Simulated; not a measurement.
From the elastic tensor of Mn3Si to moduli and sound speeds

Computed with an electronic-structure code, DFT PBE, scalar-relativistic, plane waves, PAW. Cutoff 420 eV, 14×14×14 k-points (Γ-centred), Gaussian smearing of 0.20 eV. Collinear spin, site moments -2.4, 0.7, 0.7, 0.0 μB.

Space group Fm-3m (No. 225), cubic, a = 5.639 Å. Mn on a site of symmetry m-3m is surrounded by 8 Mn at 2.44 Å and 6 Si at 2.82 Å; Mn on a site of symmetry -43m has 4 Mn at 2.44 Å, 4 Si at 2.44 Å and 6 Mn at 2.82 Å; Si is surrounded by 8 Mn at 2.44 Å and 6 Mn at 2.82 Å.

It was relaxed at this level from a cell as deposited in COD. In a metal, frequencies and elastic constants depend on the k mesh and the smearing, soft modes and shear constants most.

Relaxed-ion constants (GPa, on the Cartesian axes of the calculation):
C11 = 285.4, C12 = 165.5, C13 = 165.5, C22 = 285.4, C23 = 165.5, C33 = 285.4, C44 = 137.8, C55 = 137.8, C66 = 137.8 GPa; the others vanish.

Density 7.146 g/cm³; 4 atoms in 44.83 Å³.

```
Bulk modulus, Voigt / Reuss / Hill          : 205.5 / 205.5 / 205.5 GPa
Shear modulus, Voigt / Reuss / Hill         : 106.7 / 90.7 / 98.7 GPa
Young's modulus                             : 255 GPa
Poisson ratio                               : 0.293
Pugh ratio B/G                              : 2.08 (over 1.75, the rule of thumb for ductile)
Universal anisotropy index                  : 0.88
Longitudinal and transverse sound speeds    : 6868 and 3716 m/s
Debye temperature from the mean sound speed : 552 K
```

Time and hardware: the PBE elastic-constant run behind this (4 atoms in its input) took 20 min of wall time on one thread of Intel Xeon at 2.5 GHz (Skylake/Cascade Lake), with a peak memory of 1.2 GiB. Command: `dft run input.yaml --threads 1 --pin off --max-ram 2560MiB --backend cpu --events-out ev --progress --plain --runs-dir out`. The host was shared, and the program was a development build.
